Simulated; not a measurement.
# PbS with Cd replacing Pb: Gradients around a point defect

Defect: Cd replacing Pb, neutral cell, 54 atoms; a supercell of PbS (rock salt type, Fm-3m) built from an entry of the Crystallography Open Database (COD) (the entry's cell lengths or inner coordinates differ somewhat from later room-temperature determinations), with all atoms left at the host's positions.

```cif
data_CdPb26S27
_symmetry_space_group_name_H-M 'Fm-3m'
_symmetry_Int_Tables_number 225
_cell_length_a 17.7945
_cell_length_b 17.7945
_cell_length_c 17.7945
_cell_angle_alpha 90.000
_cell_angle_beta 90.000
_cell_angle_gamma 90.000
loop_
_atom_site_label
_atom_site_type_symbol
_atom_site_symmetry_multiplicity
_atom_site_Wyckoff_symbol
_atom_site_fract_x
_atom_site_fract_y
_atom_site_fract_z
Cd Cd 4 a 0.0000 0.0000 0.0000
Pb2 Pb 48 h 0.1667 0.1667 0.0000
Pb5 Pb 32 f 0.3333 0.1667 0.1667
Pb15 Pb 24 e 0.5000 0.5000 0.3333
S28 S 32 f 0.1667 0.1667 0.1667
S30 S 24 e 0.5000 0.5000 0.1667
S32 S 48 i 0.5000 0.3333 0.3333
S41 S 4 b 0.5000 0.5000 0.5000
```

One atom of each set is listed; the run and its k-mesh use a cell of 54 atoms with edges of 12.58, 12.58, 12.58 Å.

Level of theory: DFT, PBE, plane waves and PAW, scalar-relativistic, 420 eV cutoff, Γ-centred 2×2×2 k-points, Fermi–Dirac smearing 0.01 eV.

V_zz is the principal component of the electric field gradient with the largest magnitude, η = (V_xx − V_yy)/V_zz and C_Q = eQV_zz/h.

Moments used: Q(33S) = -69.40 mb. A dash for C_Q marks nuclei without such a moment.

**Question.** What gradients do the nuclei at and around the defect feel?

**Answer.** The run is not spin-polarised.

```json
{"site": "Cd", "atoms alike": "1", "distance (Å)": "0.00", "to the next image (Å)": "12.58", "V_zz (10²¹ V/m²)": "0.00", "η": "–", "C_Q (MHz)": "–"}
{"site": "S30", "atoms alike": "6", "distance (Å)": "2.97", "to the next image (Å)": "10.69", "V_zz (10²¹ V/m²)": "1.53", "η": "0.00", "C_Q (MHz)": "-2.56"}
{"site": "Pb2", "atoms alike": "12", "distance (Å)": "4.19", "to the next image (Å)": "8.39", "V_zz (10²¹ V/m²)": "0.55", "η": "0.95", "C_Q (MHz)": "–"}
{"site": "S28", "atoms alike": "8", "distance (Å)": "5.14", "to the next image (Å)": "8.90", "V_zz (10²¹ V/m²)": "-0.009", "η": "0.00", "C_Q (MHz)": "0.015"}
{"site": "Pb15", "atoms alike": "6", "distance (Å)": "5.93", "to the next image (Å)": "9.38", "V_zz (10²¹ V/m²)": "2.27", "η": "0.00", "C_Q (MHz)": "–"}
{"site": "S32", "atoms alike": "12", "distance (Å)": "6.63", "to the next image (Å)": "6.63", "V_zz (10²¹ V/m²)": "-0.027", "η": "0.23", "C_Q (MHz)": "0.046"}
{"site": "Pb5", "atoms alike": "8", "distance (Å)": "7.26", "to the next image (Å)": "7.26", "V_zz (10²¹ V/m²)": "0.033", "η": "0.00", "C_Q (MHz)": "–"}
{"site": "S41", "atoms alike": "1", "distance (Å)": "8.90", "to the next image (Å)": "8.90", "V_zz (10²¹ V/m²)": "0.00", "η": "–", "C_Q (MHz)": "0"}
```

In the pure host every site is cubic and has no gradient, so all of these come from the defect and its images; values under about 0.05 can also be numerical noise.

The impurity has 6 S at 2.97 Å.

The defect repeats with the cell of 54 atoms, so it feels its images. S32, Pb5 and S41 lie about as near to a second image as to the first, so V_zz and η there (zeros too) aren't those beside a lone defect. Spin–orbit coupling is left out, which by the program's warning shifts gradients at and beside heavy atoms such as Pb by some per cent, and by up to a factor of two. With a gap of 0.4 eV on this mesh, small gradients can still move by 0.1 × 10²¹ V/m² or more as the k-mesh gets denser. The neighbours have not yet relaxed around the defect (largest force 0.50 eV/Å), and relaxing can change the values around it severalfold. Where η is near 1 the sign of V_zz means little.

Run time: a run of the calculation behind this (54 atoms in its input) took 66 s of wall time on 4 threads of Arm Neoverse V1, with a peak memory of 6.3 GiB. The command was `dft run input.yaml --threads 4 --pin off --max-ram 8192MiB --backend cpu --events-out ev --progress --plain --runs-dir out`. The machine was shared, so the time is rough. The program was a development build.
